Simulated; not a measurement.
A sound run on NiO2 (C2/m), field of 1000 T on the spins (DFT, PBEsol, PAW with the program's default frozen-core files, scalar-relativistic):

```yaml
crystal:
  lattice:
    - [2.4377, -1.40705, 0.0]
    - [2.4377, 1.40705, 0.0]
    - [-1.6073222799, 0.0, 4.5253057372]
  atoms:
    - { symbol: Ni, position: [0.0, 0.0, 0.0], spin: 0.05 }
    - { symbol: O, position: [0.738, 0.738, 0.231] }
    - { symbol: O, position: [0.262, 0.262, 0.769] }
magnetization:
  spin_polarized: true
  magnetic_field: 1000
kpoints:
  mp_grid: { grid: [12, 12, 7] }
scf:
  occupations: { method: fermi_dirac, width: 0.05 }
  convergence: { dr2_threshold: 1.0e-10 }
  lower_state_search: "off"
hamiltonian:
  xc: pbesol
  pseudopotentials: { kind: paw }
output:
  forces: true
  stress: true
  eigenvalues: true
```

It converged in 22 iterations. The moments died out: the run ends unmagnetised. Pressure -17.37 GPa.

The input is then changed, output keys apart:

```diff
-  magnetic_field: 1000
+  spin_orbit: true
+  max_iter: 75
-  pseudopotentials: { kind: paw }
+  pseudopotentials: { kind: nc }
```

Problem. What happens?

Solution. The input was rejected before any iteration. The fault put in on purpose is spin-orbit coupling on scalar files; the log may name another complaint first.
```
Error: 2 input errors — fix all and re-run
  1. inconsistent input (magnetization.spin_orbit, magnetization.noncollinear): true requires noncollinear: true — spin–orbit coupling acts on 2-spinor wavefunctions; set both flags
  2. inconsistent input (magnetization.spin_orbit, hamiltonian.pseudopotentials.kind): true requires a fully-relativistic hamiltonian.pseudopotentials.kind (nc_fr or paw_fr), or kind: all_electron without datasets and paw, which then solves Dirac's equation on LAPW. paw_fr resolves this project's PAW files (source: dft) by j as it reads them
```
